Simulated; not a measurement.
Input deck for the program, then the block of the output on the nuclei.

The cell is a Materials Project structure (computed, not necessarily an observed phase).

```yaml
crystal:
  lattice:
    - [5.98006395, 0.0, 0.0]
    - [0.0, 5.98006395, 0.0]
    - [0.0, 0.0, 8.3982254]
  atoms:
    - { symbol: Mg, position: [0.0, 0.24761863, 0.0] }
    - { symbol: Mg, position: [0.0, 0.75238137, 0.5] }
    - { symbol: Mg, position: [0.24761863, 0.0, 0.75] }
    - { symbol: Mg, position: [0.25214257, 0.25214257, 0.375] }
    - { symbol: Mg, position: [0.25214257, 0.74785743, 0.125] }
    - { symbol: Mg, position: [0.74785743, 0.25214257, 0.625] }
    - { symbol: Mg, position: [0.74785743, 0.74785743, 0.875] }
    - { symbol: Mg, position: [0.75238137, 0.0, 0.25] }
    - { symbol: Ti, position: [0.23705089, 0.5, 0.75] }
    - { symbol: Ti, position: [0.5, 0.23705089, 0.0] }
    - { symbol: Ti, position: [0.5, 0.76294911, 0.5] }
    - { symbol: Ti, position: [0.76294911, 0.5, 0.25] }
    - { symbol: O, position: [0.02621378, 0.26215916, 0.75249523] }
    - { symbol: O, position: [0.02621378, 0.73784084, 0.74750477] }
    - { symbol: O, position: [0.26046845, 0.48283289, 0.98376965] }
    - { symbol: O, position: [0.26046845, 0.51716711, 0.51623035] }
    - { symbol: O, position: [0.26215916, 0.02621378, 0.99750477] }
    - { symbol: O, position: [0.26215916, 0.97378622, 0.50249523] }
    - { symbol: O, position: [0.48283289, 0.26046845, 0.76623035] }
    - { symbol: O, position: [0.48283289, 0.73953155, 0.73376965] }
    - { symbol: O, position: [0.51716711, 0.26046845, 0.23376965] }
    - { symbol: O, position: [0.51716711, 0.73953155, 0.26623035] }
    - { symbol: O, position: [0.73784084, 0.97378622, 0.49750477] }
    - { symbol: O, position: [0.73784084, 0.02621378, 0.00249523] }
    - { symbol: O, position: [0.73953155, 0.48283289, 0.01623035] }
    - { symbol: O, position: [0.73953155, 0.51716711, 0.48376965] }
    - { symbol: O, position: [0.97378622, 0.26215916, 0.24750477] }
    - { symbol: O, position: [0.97378622, 0.73784084, 0.25249523] }
kpoints:
  mp_grid: { grid: [4, 4, 3] }
scf:
  occupations: { method: fermi_dirac, width: 0.02 }
hamiltonian:
  xc: pbe
  pseudopotentials: { kind: paw }
output:
  forces: true
  stress: true
  populations: true
  efg:
    quadrupole_moments_barn: { Mg: 0.1994, Ti: 0.247, O: -0.02558 }
    contact_densities: true
```

```sh
dft run input.yaml --threads 1 --pin off --max-ram 2560MiB --backend cpu --events-out ev --progress --plain --runs-dir out
```

Of the output, the block on the nuclei alone is shown; the set-up, the SCF iterations, energies, forces and stress are cut. One atom of each set with nearly equal values is shown.

```
--- PAW observables at the nuclei: V_zz in 10²¹ V/m², potentials from the cell's mean, atoms counted from 1 ---
  atom   1  Mg V_zz =    -0.476384   η = 0.2488   by run symmetry: allowed   C_q = -2.2969 MHz
            electrostatic potential = -1104.214653 V   contact ρ = 7796.286247 e/Å³
  atom   4  Mg V_zz =    +0.174758   η = 0.6512   by run symmetry: allowed   C_q = +0.8426 MHz
            electrostatic potential = -1103.944411 V   contact ρ = 7796.933359 e/Å³
  atom   9  Ti V_zz =    -1.309753   η = 0.1893   by run symmetry: allowed   C_q = -7.8224 MHz
            electrostatic potential = -2525.717293 V   contact ρ = 56792.814565 e/Å³
  atom  13  O  V_zz =    +0.728048   η = 0.6450   by run symmetry: allowed   C_q = -0.4503 MHz
            electrostatic potential = -623.459490 V   contact ρ = 2156.038906 e/Å³
  atom  15  O  V_zz =    -0.885934   η = 0.8883   by run symmetry: allowed   C_q = +0.5480 MHz
            electrostatic potential = -623.315924 V   contact ρ = 2156.211630 e/Å³
```

Hardware: 1 thread of Arm Neoverse V1 (aarch64; 8 cores open to the job, memory cap 2.5 GiB, no GPU), a shared host with a load of 0.3 a core. Wall time 86 s, CPU time 86 s, peak memory 0.73 GiB.
